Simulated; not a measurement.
# Electric field gradients in YOF

Theory: DFT PBEsol, scalar-relativistic, plane waves, PAW. Cutoff 420 eV, 6×6×6 k-points (Γ-centred), fixed occupations. No spin polarisation.

The cell, relaxed at this level:
```
CELL_PARAMETERS angstrom
1.88702 1.08947 6.27332
-1.88702 1.08947 6.27332
0.00000 -2.17894 6.27332
ATOMIC_POSITIONS crystal
Y 0.24126 0.24126 0.24126
Y 0.75874 0.75874 0.75874
O 0.12153 0.12153 0.12153
O 0.87847 0.87847 0.87847
F 0.36985 0.36985 0.36985
F 0.63015 0.63015 0.63015
```

Spin–orbit coupling is left out, which matters for gradients at heavy nuclei.

Q: Give V_zz (10²¹ V/m²) and the asymmetry η at each distinct site.

A:
```csv
atom,V_zz,η
Y (atom 1),1.58,0.00
O (atom 3),-0.573,0.00
F (atom 5),1.11,0.00
```

Cost: 1 run of about 0.065 core-minutes, on Arm Neoverse V1 (shared hosts).